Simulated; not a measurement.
Crystal: Nb3Si.

```
Nb Si
1.0
     4.22000    0.00000    0.00000
     0.00000    4.22000    0.00000
     0.00000    0.00000    4.22000
Nb Si
3 1
Direct
  0.50000 0.50000 0.00000
  0.50000 0.00000 0.50000
  0.00000 0.50000 0.50000
  0.00000 0.00000 0.00000
```

- Program: an electronic-structure code
- Task: single point
- Functional: PBE
- Potentials or basis: built-in PAW
- Cutoff: 420 eV (not typed: the program's choice for these potentials)
- k mesh: 6 × 6 × 6
- Occupations: fermi-dirac, width 0.05 eV
- Spin: no spin polarisation

On this cell: pressure -15.4 GPa; largest force zero by symmetry; band gap on the k mesh none (metal or under the smearing width).

The same run follows on a disturbed copy (atoms moved at random, drawn with an rms of 0.05 Å):

```
Nb Si
1.0
     4.22000    0.00000    0.00000
     0.00000    4.22000    0.00000
     0.00000    0.00000    4.22000
Nb Si
3 1
Direct
  0.50307 0.50118 0.00948
  0.51109 0.00876 0.50196
  0.00640 0.50804 0.50561
  0.99510 0.99512 0.00840
```

Question: What changes?

Answer: The energy (extrapolated to zero smearing) moves by +4.7 meV/atom; pressure -15.2 GPa; largest force 0.370 eV/Å; band gap on the k mesh none (metal or under the smearing width).

Forces in eV/Å, atoms in the order of the input:
```
Nb   0.071  0.138 -0.177
Nb  -0.260 -0.176  0.196
Nb  -0.021 -0.146  0.044
Si   0.210  0.184 -0.063
```

Stress tensor (GPa, compression positive):
```
-15.28   0.02  -0.05
  0.02 -15.27  -0.02
 -0.05  -0.02 -15.19
```

Caveats: so large a pressure means that the cell lies far from this level's equilibrium, or that cutoff or potentials fall short (some runs).

Timing: of two timed runs behind this (PBE single point; inputs of 4 atoms), the shorter took 1.7 s of wall time and the longer 7 s, on 2 threads of Intel Xeon at 2.7 GHz. Launch command: `dft run input.yaml --threads 2 --pin off --max-ram 5120MiB --backend cpu --events-out ev --progress --plain --runs-dir out`. The hosts were shared, and the program was a development build.
